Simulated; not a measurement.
# Compressing CoGe: a fit and a missing row

CoGe, C2/m, a = 11.519 Å, b = 3.713 Å, c = 4.864 Å, β = 99.5°. The structure is a Materials Project entry; whether it is the stable form wasn't checked. The program: PBEsol, PAW, 420 eV, Γ-centred 10×10×8 mesh on 8 atoms, Gaussian smearing 0.10 eV; no spin polarisation. Shape and atoms are relaxed at each volume; pressure is positive in compression.

| V (Å³/atom) | P (GPa) |
| --- | --- |
| 11.284 | ? |
| 11.669 | 19.48 |
| 12.054 | 11.68 |
| 12.438 | 5.34 |
| 12.823 | 0.00 |
| 13.208 | -4.65 |
| 13.592 | -8.61 |
| 14.105 | -12.95 |

Question: Take V0 = 12.823 Å³/atom, fit the third-order Birch–Murnaghan form to the other rows, and predict the missing pressure.

Answer: With the Eulerian strain f = ½[(V0/V)^(2/3) − 1] and y = P/[3f(1 + 2f)^(5/2)], the form is the line y = B0 + 1.5 B0 (B0′ − 4) f. Rows (f, y): 0.03244, 171.1; 0.02105, 166.8; 0.01027, 164.7; -0.00976, 166.8; -0.01904, 166.1; -0.03078, 164.4. Means f = 0.0006967, y = 166.65; Σ(Δf)² = 0.003003, ΣΔfΔy = 0.2058; the slope is their ratio. y = 166.6 + 68.51 f GPa, so B0 = 166.6 GPa and B0′ = 4 + 2 × (68.51)/(3 × 166.6) = 4.27. At V = 11.284, f = 0.04449, y = 169.65 and P = 28.02 GPa. The run gave 28.90 GPa, so the fit is 0.88 GPa too low, 2.1 % of the span of the series, against an rms of 0.12 GPa on the fitted rows. The row lies outside the fitted range. The points of y bend away from a line: a fourth-order term fitted to them gives P = 28.53 GPa at this row's volume (the line 28.02, the run 28.90).

Wall time of the runs with 8 atoms in the input, where recorded: PBEsol fixed-volume relaxation (5 runs), 2 to 2.6 min each; PBEsol cell relaxation, 2.5 min. They ran on 2 threads of Intel Xeon 6975P-C (Granite Rapids). Launch command: `dft run input.yaml --threads 2 --pin off --max-ram 5120MiB --backend cpu --events-out ev --progress --plain --runs-dir out`. Each time covers all that its run computed. The hosts were shared, so the times are rough. The program was a development build.
